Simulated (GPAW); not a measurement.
BaO:

```
Ba O
1.0
     0.00000    2.75000    2.75000
     2.75000    0.00000    2.75000
     2.75000    2.75000    0.00000
Ba O
1 1
Direct
  0.00000 0.00000 0.00000
  0.50000 0.50000 0.50000
```

Base run:

* Program: GPAW 26.7.0
* Functional: TB-mBJ
* Potentials or basis: GPAW PAW data sets for LDA (gpaw-data 1.2.1)
* Cutoff: 800 eV
* Basis: pw
* k mesh: 8 × 8 × 8
* Occupations: fermi-dirac, width 0.05 eV
* Spin: no spin polarisation

Its results: band gap on the k mesh 3.27 eV, direct.

**Question.** The run is repeated on the same cell with these changes: functional from TB-mBJ to PBEsol; potentials or basis from GPAW PAW data sets for LDA (gpaw-data 1.2.1) to PAW data sets generated in the run's folder for this functional. What comes out?

**Answer.** Band gap on the k mesh 1.82 eV, direct.

Caveats: spin-orbit coupling is left out, which moves the levels of the heavy elements; a model potential gives levels but no total energy (some runs).

Wall time of the runs with 2 atoms in the input: PBEsol band structure, 76 s; TB-mBJ single point, 2.4 min. They ran on one thread of Intel Xeon Platinum 8375C (Ice Lake). This isn't a like-for-like benchmark. The hosts were shared with other jobs, which can slow a run.
